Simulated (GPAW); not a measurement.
# GaP (F-43m) in GPAW: a series of runs, part 3 of 3

GPAW 26.7.0. The steps go on from the part before.

## 5. Band structure, PBE

The input, run.py:

```python
from ase.dft.bandgap import bandgap
from ase.io import write
from ase.spacegroup import crystal
from ase.units import GPa
from gpaw import GPAW, PW, setup_paths

setup_paths.insert(0, '.')

# Ga 4a
# P 4c
atoms = crystal(['Ga', 'P'],
                basis=[[0.0, 0.0, 0.0],
                       [0.25, 0.25, 0.25]],
                spacegroup=216, setting=1,  # F-43m
                cellpar=[5.4505, 5.4505, 5.4505, 90.0, 90.0, 90.0],
                primitive_cell=True)

calc = GPAW(mode=PW(600),
            xc='PBE',
            kpts={'size': (8, 8, 8), 'gamma': True},
            occupations={'name': 'fermi-dirac', 'width': 0.05},
            setups={'Ga': 'jth', 'P': 'jth'},
            nbands=-7,
            convergence={'density': 1e-05, 'energy': 1e-05},
            maxiter=150,
            txt='gpaw.txt')
atoms.calc = calc
energy = atoms.get_potential_energy()
forces = atoms.get_forces()
stress = atoms.get_stress()
calc.write('gs.gpw')
write('result.traj', atoms)
print(f'Energy: {energy:.6f} eV')
print('Forces (eV/A):')
print(forces.round(4))
print('Stress (GPa):', (stress / GPa).round(3))
print('Fermi level:', round(calc.get_fermi_level(), 4), 'eV')
print(f'Gap: {bandgap(calc)[0]:.4f} eV, direct: {bandgap(calc, direct=True)[0]:.4f} eV')

path = atoms.cell.bandpath('GXWKGLUWLK,UX', npoints=80, eps=1e-4)
bs_calc = calc.fixed_density(kpts=path, symmetry='off', nbands=-17,
                             convergence={'bands': 'CBM+6.0', 'eigenstates': 1e-6}, txt='bands.txt')
bs = bs_calc.band_structure()
bs.write('bs.json')
print(f'Gap on the path: {bandgap(bs_calc)[0]:.4f} eV')
```

Potentials or basis: JTH PAW 2.0, PBE, pw.

Run with:

```
> OMP_NUM_THREADS=1 python run.py
```

gpaw.txt:

```text
__  _  _
 | _ |_)|_||  |
 |__||  | ||/\| - 26.7.0

Input parameters:
  mode=PW(ecut=600.0),
  convergence={'density': 1e-05, 'energy': 1e-05},
  kpts=MonkhorstPack(size=(8, 8, 8), gamma=True),
  maxiter=150,
  nbands=-7,
  occupations=Occupations(name='fermi-dirac', width=0.05),
  setups={'Ga': 'jth', 'P': 'jth'},
  xc=XC(name='PBE')

Diagonalizing LCAO Hamiltonian
Converting LCAO to pw mode

           P

       Ga

Atoms  # Å, Bohr magnetons
|   | symbol |        x |        y |        z |    initial magnetic moments |
|---|--------|----------|----------|----------|-----------------------------|
| 0 |     Ga | 0.000000 | 0.000000 | 0.000000 | ( 0.0000,  0.0000,  0.0000) |
| 1 |      P | 1.362625 | 1.362625 | 1.362625 | ( 0.0000,  0.0000,  0.0000) |

Unit cell  # Å
| periodic |        x |        y |        z |  lengths |    angles |
|----------|----------|----------|----------|----------|-----------|
[... 177 lines left out ...]
Energy contributions relative to reference atoms: (reference = -62200.874465)

Energy contributions:
  Kinetic:          10.903949
  Coulomb:          -9.171241
  Zero:             -0.026332
  External:          0.000000
  Xc:              -10.871242
  Entropy:          -0.000000
  Spinorbit:         0.000000
  ----------------------------
  Free energy:      -9.164866
  Extrapolated:     -9.164866

dipole moment: (-16.341748, -16.341748, -16.341748)  # |e|*Ang

Fermi level: 5.464
Eigenvalues  # (at kpt = [0.000, 0.000, 0.000])
| band index |      eig [eV] | occ [0-2] |
|------------|---------------|-----------|
|          0 |        -9.871 |     2.000 |
|          1 |        -9.871 |     2.000 |
|          2 |        -9.871 |     2.000 |
|          3 |        -9.775 |     2.000 |
|          4 |        -9.775 |     2.000 |
|          5 |        -7.822 |     2.000 |
[... 8 lines left out ...]
|         14 |        14.413 |     0.000 |
|         15 |        14.413 |     0.000 |

Gap: 1.650 eV
Transition (v -> c):
  (s=0, k=0, n=8, [0.00, 0.00, 0.00]) -> (s=0, k=12, n=9, [0.38, 0.38, 0.00])
Direct/indirect transitions are different
Direct gap: 1.824 eV
Transition at: (s=0, k=0, n=8, [0.00, 0.00, 0.00])

Forces  # eV/Ang
|        x |       y |        z |
|----------|---------|----------|
|  0.00000 | 0.00000 |  0.00000 |  # Ga   0
| -0.00000 | 0.00000 | -0.00000 |  # P    1

Stress tensor  # eV/Ang^3
|         x |         y |         z |
|-----------|-----------|-----------|
| -0.014985 |  0.000000 |  0.000000 |
|  0.000000 | -0.014985 | -0.000000 |
|  0.000000 | -0.000000 | -0.014985 |

# Writing to gs.gpw (mode='')
```

stdout:

```text
Energy: -9.164866 eV
Forces (eV/A):
[[ 0.  0.  0.]
 [-0.  0. -0.]]
Stress (GPa): [-2.401 -2.401 -2.401 -0.     0.     0.   ]
Fermi level: 5.4644 eV
Gap: 1.6500 eV, direct: 1.8238 eV
Gap on the path: 1.6046 eV
```

Results:

```
Free energy             : -9.1649 eV
Pressure                : 2.4 GPa
Band gap on the k mesh  : 1.65 eV, indirect (least direct gap 1.82 eV)
Band gap along the path : 1.60 eV, indirect (least direct gap 1.82 eV)
```

Levels at the corners of the path, in eV from the valence-band top:
```tsv
point	band 5	band 6	band 7	band 8	band 9	band 10	band 11	band 12	band 13	band 14
Γ	-14.45	-12.49	0.00	0.00	0.00	1.82	3.89	3.89	3.89	8.82
X	-14.42	-9.53	-6.75	-2.68	-2.68	1.66	1.83	10.58	10.58	11.19
W	-14.44	-9.44	-6.54	-3.57	-3.42	4.71	4.86	6.11	6.16	11.60
K	-14.43	-9.56	-6.54	-3.93	-2.25	2.20	4.80	8.24	8.26	9.31
Γ	-14.45	-12.49	0.00	0.00	0.00	1.82	3.89	3.89	3.89	8.82
L	-14.44	-10.43	-6.63	-1.12	-1.12	1.68	4.72	4.72	8.29	10.89
U	-14.43	-9.56	-6.54	-3.93	-2.25	2.20	4.80	8.24	8.26	9.31
W	-14.44	-9.44	-6.54	-3.57	-3.42	4.71	4.86	6.11	6.16	11.60
L	-14.44	-10.43	-6.63	-1.12	-1.12	1.68	4.72	4.72	8.29	10.89
K	-14.43	-9.56	-6.54	-3.93	-2.25	2.20	4.80	8.24	8.26	9.31
U	-14.43	-9.56	-6.54	-3.93	-2.25	2.20	4.80	8.24	8.26	9.31
X	-14.42	-9.53	-6.75	-2.68	-2.68	1.66	1.83	10.58	10.58	11.19
```

Caveat: the program truncates these outside data sets.

## 6. Equation of state, RPBE

The input, run.py:

```python
from ase.eos import EquationOfState
from ase.io import Trajectory, read
from ase.units import GPa
from gpaw import GPAW, PW

atoms = read('GaP.xyz')

traj = Trajectory('eos.traj', 'w')
volumes, energies = [], []
for x in [0.94, 0.96, 0.98, 1.0, 1.02, 1.04, 1.06]:
    a = atoms.copy()
    a.set_cell(atoms.cell * x**(1 / 3), scale_atoms=True)
    calc = GPAW(mode=PW(600),
                xc='RPBE',
                kpts={'size': (8, 8, 8), 'gamma': True},
                occupations={'name': 'fermi-dirac', 'width': 0.05},
                nbands=11,
                convergence={'density': 1e-05, 'energy': 1e-05},
                maxiter=150,
                txt=f'eos-{x:.2f}.txt')
    a.calc = calc
    energies.append(a.get_potential_energy(force_consistent=True))
    volumes.append(a.get_volume())
    p = -a.get_stress()[:3].mean() / GPa
    calc.write(f'eos-{x:.2f}.gpw')
    traj.write(a)
    print(f'{x:.2f} {volumes[-1]:10.4f} A^3 {energies[-1]:14.6f} eV {p:9.3f} GPa', flush=True)

v0, e0, B = EquationOfState(volumes, energies, eos='birchmurnaghan').fit()
print(f'V0 = {v0:.4f} A^3, E0 = {e0:.6f} eV, B0 = {B / GPa:.2f} GPa')
```

The input, GaP.xyz:

```xyz
2
Lattice="0.0000000000 2.7252500000 2.7252500000 2.7252500000 0.0000000000 2.7252500000 2.7252500000 2.7252500000 0.0000000000" Properties=species:S:1:pos:R:3 pbc="T T T"
Ga     0.0000000000      0.0000000000      0.0000000000
P      4.0878750000      4.0878750000      4.0878750000
```

Potentials or basis: the program's PAW data sets (release 1.2.1) made for this functional, pw.

Run with:

```
> OMP_NUM_THREADS=1 python run.py
```

The run converged. Its results:

```yaml
Equilibrium_volume: "21.85 Å³/atom (rough: see the caveat)"
Bulk_modulus: 74 GPa (rough)
```

Energy against volume, from the lowest point:
| volume (Å³/atom) | energy (meV/atom) |
| --- | --- |
| 19.026 | 106.72 |
| 19.431 | 74.83 |
| 19.836 | 49.38 |
| 20.240 | 29.71 |
| 20.645 | 15.27 |
| 21.050 | 5.52 |
| 21.455 | 0.00 |

Caveat: the data sets keep Ga 3d, Li 1s and Be 1s frozen, and some such compounds lay over 1.5 % in volume off other programs; the minimum lies near or beyond the end of the volumes run.

## 7. How close it comes

Step 5. Against the measured gap of GaP, 2.34 eV (indirect; 10 K; quoted in “Stacking defects in GaP nanowires: Electronic structure and optical properties”, 2018, arxiv:1810.01194), the calculated 1.60 eV is off by -0.74 eV. Spin-orbit coupling on Ga is left out. The value is that of PBE, without temperature or zero-point motion. Semilocal functionals fall short of measured gaps as a rule.
